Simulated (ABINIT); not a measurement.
# TaSe2 (R3m) in ABINIT: reference runs

How does TaSe2 come out in PBE? The cell is run as given and disturbed.

Everything below comes from runs of ABINIT 10.8.3 (patched build). Logs are shortened: lines on timing, memory, paths and dates and some standing lists are left out, and cuts for length are marked. The log counts tension as positive stress, the text compression.

### Step 1. Starting point

The structure is trigonal, space group R3m (No. 160). The conventional cell has a = 3.472 Å, b = 3.472 Å, c = 20.218 Å, α = 90.00°, β = 90.00°, γ = 120.00°. Around Ta (site symmetry 3m) lie 6 Se at 2.60 to 2.61 Å. Around Se (site symmetry 3m) lie 3 Ta at 2.61 Å. Se (site symmetry 3m) has 3 Ta at 2.60 Å as nearest neighbours.

Measurements of this composition are mostly on another form, of space group No. 194.

### Step 2. Single point, PBE

The input, run.abi:

```
# Pseudopotentials
pp_dirpath "./"
pseudos "Ta.GGA_PBE-JTH.xml, Se.GGA_PBE-JTH.xml"

# Structure
structure "poscar:POSCAR"
natom 3

# Plane-wave basis
ecut 517.016339 eV
pawecutdg 38.0

# k points
kptopt 1
ngkpt 9 9 9
nshiftk 1
shiftk 0.0 0.0 0.0

# Exchange and correlation
ixc 11

# Bands and occupations
nband 17
occopt 3
tsmear 0.05 eV

# SCF cycle
nstep 100
tolvrs 1.0e-9

# Output
iomode 3
prtwf 0
prtden 0
prteig 0
prtebands 0
enunit 2
```

The input, POSCAR:

```
TaSe2
1.0
    1.7359040624      1.0022246777      6.7392678700
   -1.7359040624      1.0022246777      6.7392678700
    0.0000000000     -2.0044493554      6.7392678700
Ta Se
1 2
Direct
    0.9999379300      0.9999379300      0.9999379300  Ta
    0.5841710600      0.5841710600      0.5841710600  Se
    0.7488910100      0.7488910100      0.7488910100  Se
```

Potentials or basis: JTH PAW PBE v2.0.

Run with:

```
abinit run.abi > log 2>&1
```

run.abo:

```text
.Version 10.8.3 of ABINIT
 Symmetries : space group R3 m (#160); Bravais hR (rhombohedral)
================================================================================
 Values of the parameters that define the memory need of the present run
     intxc =       0    ionmov =       0      iscf =      17    lmnmax =      18
     lnmax =       6     mgfft =      54  mpssoang =       3    mqgrid =    3001
     natom =       3  nloc_mem =       2    nspden =       1   nspinor =       1
    nsppol =       1      nsym =       6    n1xccc =       1    ntypat =       2
    occopt =       3   xclevel =       2
       mpw =        1899          nfft =      157464          nkpt =          85
 PAW method is used; the additional fine FFT grid is defined by:
   mgfftf=        75    nfftf =    421875
================================================================================
================================================================================

--------------------------------------------------------------------------------
------------- Echo of variables that govern the present computation ------------
--------------------------------------------------------------------------------
 -outvars: echo values of preprocessed input variables --------
            acell      1.0000000000E+00  1.0000000000E+00  1.0000000000E+00 Bohr
              amu      1.80947900E+02  7.89600000E+01
             ecut      1.90000000E+01 Hartree
           enunit           2
                       outvar_i_n : Printing only first  50 k-points.
              ixc          11
                       outvar_i_n : Printing only first  50 k-points.
         kptrlatt        9    0    0      0    9    0      0    0    9
          kptrlen      5.90468987E+01
            natom           3
            nband          17
            ngfft          54      54      54
          ngfftdg          75      75      75
             nkpt          85
            nstep         100
             nsym           6
           ntypat           2
                       prtocc : prtvol=0, do not print more k-points.
           occopt           3
        pawecutdg      3.80000000E+01 Hartree
         pawxcdev           0
           prtden           0
        prtebands           0
           prteig           0
            prtwf           0
            rprim      3.2803832588E+00  1.8939301575E+00  1.2735370563E+01
                      -3.2803832588E+00  1.8939301575E+00  1.2735370563E+01
                       0.0000000000E+00 -3.7878603150E+00  1.2735370563E+01
          spgroup         160
           tolvrs      1.00000000E-09
           tsmear      1.83746611E-03 Hartree
            typat      1  2  2
           useylm           1
                       outvars : Printing only first  50 k-points.
           xangst     -3.9263109541E-17  4.5408037840E-17  2.0216548691E+01
                       3.8163463753E-17  1.2086659846E-17  1.1810655766E+01
                       2.6915206818E-16  3.3971606772E-17  1.5140931365E+01
            xcart     -7.4196523884E-17  8.5808755432E-17  3.8203740237E+01
                       7.2118494509E-17  2.2840476887E-17  2.2318904765E+01
                       5.0862369508E-16  6.4197032856E-17  2.8612213572E+01
             xred      9.9993793000E-01  9.9993793000E-01  9.9993793000E-01
                       5.8417106000E-01  5.8417106000E-01  5.8417106000E-01
                       7.4889101000E-01  7.4889101000E-01  7.4889101000E-01
            znucl       73.00000   34.00000

================================================================================

 chkinp: Checking input parameters for consistency.

================================================================================
== DATASET  1 ==================================================================

--- !DatasetInfo
iteration_state: {dtset: 1, }
dimensions: {natom: 3, nkpt: 85, mband: 17, nsppol: 1, nspinor: 1, nspden: 1, mpw: 1899, }
cutoff_energies: {ecut:  19.0, pawecutdg:  38.0, }
electrons: {nelect:   2.50000000E+01, charge:   0.00000000E+00, occopt:   3.00000000E+00, tsmear:   1.83746611E-03, }
meta: {optdriver: 0, ionmov: 0, optcell: 0, iscf: 17, paral_kgb: 0, }
...

 Exchange-correlation functional for the present dataset will be:
  GGA: Perdew-Burke-Ernzerhof functional - ixc=11
  J.P.Perdew, K.Burke, M.Ernzerhof, PRL 77, 3865 (1996)

 Real(R)+Recip(G) space primitive vectors, cartesian coordinates (Bohr,Bohr^-1):
 R(1)=  3.2803833  1.8939302 12.7353706  G(1)=  0.1524212  0.0880004  0.0261738
 R(2)= -3.2803833  1.8939302 12.7353706  G(2)= -0.1524212  0.0880004  0.0261738
 R(3)=  0.0000000 -3.7878603 12.7353706  G(3)=  0.0000000 -0.1760009  0.0261738
 Unit cell volume ucvol=  4.7473514E+02 bohr^3
 Angles (23,13,12)=  2.85872796E+01  2.85872796E+01  2.85872796E+01 degrees

 Coarse grid specifications (used for wave-functions):
[... 79 lines left out ...]
pressure_GPa:   8.2071E-01
xred      :
- [  9.9994E-01,   9.9994E-01,   9.9994E-01, Ta]
- [  5.8417E-01,   5.8417E-01,   5.8417E-01, Se]
- [  7.4889E-01,   7.4889E-01,   7.4889E-01, Se]
cartesian_forces: # hartree/bohr
- [ -1.72219534E-19,   2.41634308E-19,  -2.17365916E-04, ]
- [ -7.41288419E-20,   6.11352487E-19,  -2.34118502E-03, ]
- [  2.46348376E-19,  -8.52986795E-19,   2.55855094E-03, ]
force_length_stats: {min:   2.17365916E-04, max:   2.55855094E-03, mean:   1.70570062E-03, }
...

 Integrated electronic density in atomic spheres:
 ------------------------------------------------
 Atom  Sphere_radius  Integrated_density
    1        2.41973         10.47926416
    2        2.21132          4.00703254
    3        2.21132          4.01022110

================================================================================

 ----iterations are completed or convergence reached----

 Mean square residual over all n,k,spin=   58.187E-08; max=  35.641E-05
 reduced coordinates (array xred) for    3 atoms
       0.999937930000      0.999937930000      0.999937930000
       0.584171060000      0.584171060000      0.584171060000
       0.748891010000      0.748891010000      0.748891010000
 rms dE/dt=  2.5550E-02; max dE/dt=  2.9853E-02; dE/dt below (all hartree)
    1       0.002805314366      0.002805314366      0.002805314366
    2       0.029852937671      0.029852937671      0.029852937671
    3      -0.032547015394     -0.032547015394     -0.032547015394

 cartesian coordinates (angstrom) at end:
    1     -0.00000000000000     0.00000000000000    20.21654869092993
    2      0.00000000000000     0.00000000000000    11.81065576572552
    3      0.00000000000000     0.00000000000000    15.14093136547454

 cartesian forces (hartree/bohr) at end:
    1     -0.00000000000000     0.00000000000000    -0.00021736591577
    2     -0.00000000000000     0.00000000000000    -0.00234118502023
    3      0.00000000000000    -0.00000000000000     0.00255855093600
 frms,max,avg= 1.1582831E-03 2.5585509E-03   0.000E+00  0.000E+00 -2.911E-06 h/b

 cartesian forces (eV/Angstrom) at end:
    1     -0.00000000000000     0.00000000000000    -0.01117740479527
    2     -0.00000000000000     0.00000000000000    -0.12038857416647
    3      0.00000000000000    -0.00000000000000     0.13156597896174
 frms,max,avg= 5.9561313E-02 1.3156598E-01   0.000E+00  0.000E+00 -1.497E-04 e/A
 length scales=  1.000000000000  1.000000000000  1.000000000000 bohr
              =  0.529177210544  0.529177210544  0.529177210544 angstroms
 Fermi (or HOMO) energy (hartree) =   0.01543   Average Vxc (hartree)=  -0.37180
 Eigenvalues (hartree) for nkpt=  85  k points:
 kpt#   1, nband= 17, wtk=  0.00137, kpt=  0.0000  0.0000  0.0000 (reduced coord)
  -2.49091   -1.25782   -1.25570   -1.25570   -0.50293   -0.45173   -0.19891   -0.05734
  -0.05734   -0.01944   -0.01944   -0.00312    0.03079    0.13030    0.13030    0.13827
   0.13827
      occupation numbers for kpt#   1
   2.00000    2.00000    2.00000    2.00000    2.00000    2.00000    2.00000    2.00000
   2.00000    2.00000    2.00000    1.99992    0.00047    0.00000    0.00000    0.00000
   0.00000
 prteigrs : prtvol=0 or 1, do not print more k-points.

 Fermi (or HOMO) energy (eV) =   0.41996   Average Vxc (eV)= -10.11726
 Eigenvalues (   eV  ) for nkpt=  85  k points:
 kpt#   1, nband= 17, wtk=  0.00137, kpt=  0.0000  0.0000  0.0000 (reduced coord)
 -67.78110  -34.22715  -34.16921  -34.16921  -13.68539  -12.29219   -5.41255   -1.56032
  -1.56032   -0.52892   -0.52892   -0.08489    0.83791    3.54568    3.54568    3.76239
   3.76245
 prteigrs : prtvol=0 or 1, do not print more k-points.

--- !EnergyTerms
iteration_state     : {dtset: 1, }
comment             : Components of total free energy in Hartree
kinetic             :  1.27662425003702E+01
hartree             :  2.39789955157828E+01
xc                  : -2.07968969008041E+01
Ewald energy        : -4.92161157907887E+01
psp_core            :  7.33558521829179E+00
local_psp           : -4.28989471625191E+01
PAW spherical_terms : -9.38619350202106E+00
internal            : -7.82173301216881E+01
'-kT*entropy'       : -7.98924841592596E-04
total_energy        : -7.82181290465297E+01
total_energy_eV     : -2.12842372092311E+03
...

--- !EnergyTermsDC
iteration_state     : {dtset: 1, }
comment             : '"Double-counting" decomposition of free energy'
band_energy         : -1.54353334802197E+01
Ewald energy        : -4.92161157907887E+01
psp_core            :  7.33558521829179E+00
xc_dc               : -3.35900013680206E+01
PAW spherical_terms :  1.26885354218880E+01
internal            : -7.82173299988493E+01
'-kT*entropy'       : -7.98924841592596E-04
total_energy_dc     : -7.82181289236909E+01
total_energy_dc_eV  : -2.12842371758049E+03
...

--- !EnergyTermsWithPAWCore
iteration_state     : {dtset: 1, }
comment             : 'Components of total free energy, including PAW core contributions'
Total energy        : -2.04651909535393E+04
Total energy DC     : -2.04651909534164E+04
Total energy (eV)   : -5.56886215634513E+05
Total energy DC (eV): -5.56886215631170E+05
...

 Cartesian components of stress tensor (hartree/bohr^3)
  sigma(1 1)= -1.61242560E-05  sigma(3 2)=  0.00000000E+00
  sigma(2 2)= -1.61242555E-05  sigma(3 1)=  0.00000000E+00
  sigma(3 3)= -5.14378348E-05  sigma(2 1)=  0.00000000E+00

-Cartesian components of stress tensor (GPa)         [Pressure=  8.2071E-01 GPa]
- sigma(1 1)= -4.74391989E-01  sigma(3 2)=  0.00000000E+00
- sigma(2 2)= -4.74391976E-01  sigma(3 1)=  0.00000000E+00
- sigma(3 3)= -1.51335335E+00  sigma(2 1)=  0.00000000E+00

== END DATASET(S) ==============================================================
================================================================================

 -outvars: echo values of variables after computation  --------
            acell      1.0000000000E+00  1.0000000000E+00  1.0000000000E+00 Bohr
           etotal     -7.8218128924E+01
            fcart     -1.7221953441E-19  2.4163430849E-19 -2.1736591577E-04
                      -7.4128841884E-20  6.1135248655E-19 -2.3411850202E-03
                       2.4634837630E-19 -8.5298679505E-19  2.5585509360E-03
            rprim      3.2803832588E+00  1.8939301575E+00  1.2735370563E+01
                      -3.2803832588E+00  1.8939301575E+00  1.2735370563E+01
                       0.0000000000E+00 -3.7878603150E+00  1.2735370563E+01
           strten     -1.6124255958E-05 -1.6124255527E-05 -5.1437834793E-05
                       0.0000000000E+00  0.0000000000E+00  0.0000000000E+00
           xangst     -3.9263109541E-17  4.5408037840E-17  2.0216548691E+01
                       3.8163463753E-17  1.2086659846E-17  1.1810655766E+01
                       2.6915206818E-16  3.3971606772E-17  1.5140931365E+01
             xred      9.9993793000E-01  9.9993793000E-01  9.9993793000E-01
                       5.8417106000E-01  5.8417106000E-01  5.8417106000E-01
                       7.4889101000E-01  7.4889101000E-01  7.4889101000E-01
 Calculation completed.
```

Wall time 5.7 min (1 thread of Arm Neoverse V1, shared host); peak memory 0.33 GiB.

Results:

- Free energy: -2128.4237 eV
- Pressure: 0.8 GPa
- Largest force: 0.132 eV/Å
- Band gap on the k mesh: none (metal or under the smearing width)
- Valence electrons inside the program's atomic spheres: Ta 10.48; Se 4.01

Forces on the atoms (eV/Å):
```
Ta   0.000  0.000 -0.011
Se   0.000  0.000 -0.120
Se   0.000  0.000  0.132
```

Stress tensor (GPa, compression positive):
```
0.47 0.00 0.00
0.00 0.47 0.00
0.00 0.00 1.51
```

The run has no spin-orbit coupling, so splittings on Ta are missing.

(Continued in part 2 of 2.)
